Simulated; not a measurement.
# How Ga2O3 makes room for isovalent impurities on Ga

Calculated with a plane-wave PAW code (scalar-relativistic, PAW set soft_2), PBE, not measured. One Ga atom in a supercell of 40 atoms is replaced by an element of the same valence, at the host's cell, and the atoms relax from the perfect sites. The crystal:

```cif
data_structure
_symmetry_space_group_name_H-M 'C2/m'
_symmetry_Int_Tables_number 12
_cell_length_a 12.4541
_cell_length_b 3.0833
_cell_length_c 5.8776
_cell_angle_alpha 90.000
_cell_angle_beta 103.702
_cell_angle_gamma 90.000
_cell_volume 219.27
loop_
_atom_site_label
_atom_site_type_symbol
_atom_site_symmetry_multiplicity
_atom_site_Wyckoff_symbol
_atom_site_fract_x
_atom_site_fract_y
_atom_site_fract_z
_atom_site_occupancy
Ga1 Ga 4 i 0.34150 0.00000 0.68582 1
Ga2 Ga 4 i 0.41007 0.50000 0.20527 1
O1 O 4 i 0.00397 0.50000 0.74331 1
O2 O 4 i 0.32630 0.50000 0.43566 1
O3 O 4 i 0.16351 0.00000 0.10920 1
```

r is the ionic radius for 6-fold coordination (Shannon 1976; Ga: 0.62 Å), d the mean distance to the 6 O around the site (2.03 Å in the host), and E the energy that the cell gains by relaxing. Also run but left out, since the atom or its neighbours left their places, or for want of a radius or a clean state: B. Runs that failed or are kept aside for tests aren't shown.

```csv
impurity,r (Å),d (Å),E (eV)
Al,0.535,1.96,0.18
Sc,0.745,2.11,0.37
In,0.80,2.16,1.03
Lu,0.861,2.20,1.70
Y,0.90,2.23,2.44
Gd,0.938,2.27,3.41
Bi,1.03,?,?
La,1.032,2.36,6.68
```

Q: What bond length does the trend give for Bi, and what did the calculation find?

A: A straight line d = a + b r through the 7 complete rows: the means are r = 0.830 and d = 2.184 Å; the sum of (r − mean)² is 0.1535 and that of (r − mean)(d − mean) is 0.1216, so b = 0.79 and a = 1.53 Å. The rows lie within 0.02 Å of it. For Bi the line gives 2.34 Å; the calculation gave 2.31 Å. At the radius of Ga itself the line gives 2.02 Å, against 2.03 Å in the host. The bonds take up about 79 % of the difference in radius; the lattice around the impurity holds them back.

Q: Does the gain follow the square of the size difference?

A: An elastic picture has E grow as (r − r(Ga))². The best factor is 36.3 eV/Å², which follows the rows (R² = 0.98; worst La, 6.15 against 6.68 eV) and gives 6.09 eV for Bi; the calculation gave 4.00 eV.

Caveats: Gd without a U keeps its half-filled shell, but its 4f levels lie too near the Fermi level; one start alone; open f or d shells may hold a state above the lowest; small supercell, so strains of neighbouring images add up.

Timing: 14 of the runs behind this (inputs of 10 to 40 atoms) took 5.6 s to 2.5 min of wall time each (median 59 s), on 8 threads of Arm Neoverse V1 or Arm Neoverse V2. Among them: PBE single point (2 runs, 40 atoms), 5.6 to 9.2 s each; PBE cell relaxation (2 runs, 10 atoms), 30 to 39 s each; PBE relaxation (8 runs, 40 atoms), 50 s to 2.5 min each. Launch command: `dft run input.yaml --threads 8 --pin off --max-ram 16384MiB --backend cpu --events-out ev --progress --plain --runs-dir out`. Each time covers all that its run computed. The machines were shared with other jobs. The program was a development build.
